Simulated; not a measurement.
The system is ZnPt.

```
Pt Zn
1.0
     2.86400    0.00000    0.00000
     0.00000    2.86400    0.00000
     0.00000    0.00000    3.51000
Pt Zn
1 1
Direct
  0.00000 0.00000 0.00000
  0.50000 0.50000 0.50000
```

- Program: an electronic-structure code
- Task: relaxation of cell and atoms
- Functional: PBEsol
- Dispersion: D3(BJ)-ATM
- Potentials or basis: built-in PAW
- Cutoff: 420 eV (not typed: the program's choice for these potentials)
- k mesh: 9 × 9 × 8
- Occupations: fermi-dirac, width 0.05 eV
- Spin: no spin polarisation

At the start: volume 14.40 Å³/atom.

**Question.** How do energy, volume and symmetry change on relaxing?

**Answer.** It ends after 6 steps and the volume is 13.64 Å³/atom (-5.2 %); space group P4/mmm (No. 123, to 0.05 Å).

The path:
```
step  energy change (eV)  largest force (eV/Å)  volume (Å³)
   1              0.0000                0.0000        28.79
   2             -0.0308                0.0000        26.43
   3             -0.0518                0.0000        27.39
   4             -0.0523                0.0000        27.30
   5             -0.0523                0.0000        27.29
   6             -0.0513                0.0000        27.29
```

Final structure:
```xyz
2
Lattice="2.8249 0.0000 0.0000 0.0000 2.8249 0.0000 0.0000 0.0000 3.4195" Properties=species:S:1:pos:R:3 pbc="T T T"
Pt    0.0000    0.0000    0.0000
Zn    1.4124    1.4124    1.7098
```

Caveat: the plane-wave basis is chosen anew once the cell has moved, so the energies of steps on either side of that aren't comparable; pairwise dispersion overbinds metals, which lowers pressure and volume; the PAW data sets come from PBE, with cores solved anew for the run's functional, which leaves a small shift of forces and pressure.

Run time: the run behind this (2 atoms in its input) needed 9.4 s (wall time) on 2 threads of Arm Neoverse V1, with a peak memory of 0.35 GiB. The command was `dft run input.yaml --threads 2 --pin off --max-ram 5632MiB --backend cpu --events-out ev --progress --plain --runs-dir out`. The host was shared with other jobs. The program was a development build.
